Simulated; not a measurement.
C in its lowest state found on the top face of a (001) slab of Si2W (I4/mmm (No. 139)), 6 planes, outer planes Si (top) and Si (bottom); 1 a cell of 10.26 Å², its atoms last:

```xyz
7
Lattice="3.2025 0.0000 0.0000 0.0000 3.2025 0.0000 0.0000 0.0000 25.4949" Properties=species:S:1:pos:R:3 pbc="T T T"
Si    0.0000    0.0000    8.5000
W     1.6012    1.6012    9.7935
Si    0.0000    0.0000   11.0870
Si    1.6012    1.6012   12.3532
W     0.0000    0.0000   13.6716
Si    1.6012    1.6012   14.9492
C     0.0000    1.6012   15.4945
```

All numbers below come from DFT PBEsol, scalar-relativistic, plane waves, PAW. Settings: cutoff 420 eV, Γ-centred mesh 9×9×1 on the computed 7-atom cell, Gaussian smearing of 0.10 eV; no spin polarisation. The cell repeats along c with a dipole correction in the vacuum.

The clean top face has a work function of 4.56 eV. Adsorption changes the slab's dipole along +c by Δp = -0.0519 e·Å a cell (-0.25 D an adsorbate).

Task: What change of work function does the Helmholtz equation give?

Result: A sheet of dipoles makes a step in an electron's potential energy of −e·Δp/(ε0·A), and e/ε0 = 180.95 eV·Å for Δp in e·Å: −180.95 × (-0.0519)/10.26 = +0.92 eV. This is the change of φ(top) − φ(bottom). If the bottom face is unmoved, φ(top) becomes 5.48 eV.

Task: How does that compare with the calculation?

Result: φ(top) changes by +0.84 eV and φ(bottom) by -0.08 eV, so their difference changes by +0.92 eV. The slab is thin enough for the adsorbate to shift the Fermi level against the bottom face too.

Task: What does the sign say about the electrons?

Result: The change of dipole points into the surface (negative end outward), so the work function rises. Electrons gather on the vacuum side. Δp also holds the adsorbate's own dipole and the moves of the surface atoms, so it isn't a charge transfer alone.

Spin-orbit coupling is left out, which matters for the bands of heavy elements.

Wall-clock times, where recorded: PBEsol relaxation (4 runs, 6 to 7 atoms), 24 to 90 s each on one thread; PBEsol single point, 86 s on 4 threads; PBEsol cell relaxation (3 atoms), 1.7 min on one thread. They ran on various Intel Xeon processors (where recorded). Launch command of the longest: `dft run input.yaml --threads 1 --pin off --max-ram 2560MiB --backend cpu --events-out ev --progress --plain --runs-dir out`. This isn't a like-for-like benchmark. Some hosts were shared with other jobs. The program was a development build.
